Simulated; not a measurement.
A relaxation computed with an electronic-structure code, from input to last step.

```yaml
crystal:
  lattice:
    - [4.3564747264, 0.0, 0.0]
    - [0.0, 4.3564747264, 0.0]
    - [0.0, 0.0, 7.1673497817]
  atoms:
    - { symbol: Ba, position: [0.5, 0.0, 0.1920199827] }
    - { symbol: Ba, position: [0.0, 0.5, 0.8079800173] }
    - { symbol: Br, position: [0.5, 0.0, 0.649136532] }
    - { symbol: Br, position: [0.0, 0.5, 0.350863468] }
    - { symbol: F, position: [0.0, 0.0, 0.0] }
    - { symbol: F, position: [0.5, 0.5, 0.0] }
basis:
  ecutwfc: 420
kpoints:
  mp_grid: { grid: [6, 6, 4] }
hamiltonian:
  xc: lda
scf:
  occupations: { method: gaussian, width: 0.02 }
output:
  forces: true
  stress: true
  eigenvalues: true
relax:
  adjacent_minimum: "off"
  f_tol: 0.01
  max_steps: 30
  cell: { stress_tol: 0.1, fix: [volume] }
```

```bash
dft run input.yaml --threads 1 --pin off --max-ram 2560MiB --backend cpu --events-out ev --progress --plain --runs-dir out
```

Theory: DFT LDA, scalar-relativistic, plane waves, PAW.

The volume is held at 0.97 times that of the relaxed cell.

Of 4 frames 3 are shown, positions in Å and forces in eV/Å; the SCF threshold varies from step to step. Steps run on the plane waves of an earlier cell, with a Pulay correction in the pressure. The basis is chosen afresh for the last frame, the zero of the energies, and at times for earlier ones too; energy and pressure can step there, also at an unchanged geometry. Where two frames share a geometry here, they differ by under 2 meV/atom and 0.3 GPa. The mark taken_back stands on steps that the optimiser undid.

```xyz
6
Lattice="4.3565 0.0000 0.0000 0.0000 4.3565 0.0000 0.0000 0.0000 7.1673" Properties=species:S:1:pos:R:3:forces:R:3 pbc="T T T" step=1 free_energy_over_end_meV_per_atom=0.31 pressure_GPa=1.78
Ba    2.1782    0.0000    1.3763    0.0000    0.0000    0.1182
Ba    0.0000    2.1782    5.7911    0.0000    0.0000   -0.1182
Br    2.1782    0.0000    4.6526    0.0000    0.0000   -0.0226
Br    0.0000    2.1782    2.5148    0.0000    0.0000    0.0226
F     0.0000    0.0000    0.0000    0.0000    0.0000    0.0000
F     2.1782    2.1782    0.0000    0.0000    0.0000    0.0000
6
Lattice="4.3614 0.0000 0.0000 0.0000 4.3614 0.0000 0.0000 0.0000 7.1513" Properties=species:S:1:pos:R:3:forces:R:3 pbc="T T T" step=2 free_energy_over_end_meV_per_atom=0.60 pressure_GPa=1.49 taken_back
Ba    2.1807    0.0000    1.4051    0.0000    0.0000   -0.1792
Ba    0.0000    2.1807    5.7462    0.0000    0.0000    0.1792
Br    2.1807    0.0000    4.6395    0.0000    0.0000   -0.0036
Br    0.0000    2.1807    2.5118    0.0000    0.0000    0.0036
F     0.0000    0.0000    0.0000    0.0000    0.0000    0.0000
F     2.1807    2.1807    0.0000    0.0000    0.0000    0.0000
6
Lattice="4.3599 0.0000 0.0000 0.0000 4.3599 0.0000 0.0000 0.0000 7.1562" Properties=species:S:1:pos:R:3:forces:R:3 pbc="T T T" step=4 free_energy_over_end_meV_per_atom=0.00 pressure_GPa=1.65
Ba    2.1799    0.0000    1.3867    0.0000    0.0000   -0.0005
Ba    0.0000    2.1799    5.7695    0.0000    0.0000    0.0005
Br    2.1799    0.0000    4.6412    0.0000    0.0000   -0.0011
Br    0.0000    2.1799    2.5150    0.0000    0.0000    0.0011
F     0.0000    0.0000    0.0000    0.0000    0.0000    0.0000
F     2.1799    2.1799    0.0000    0.0000    0.0000    0.0000
```

It took 29 s on 1 thread of Arm Neoverse V2, on a shared host, peak memory 0.41 GiB.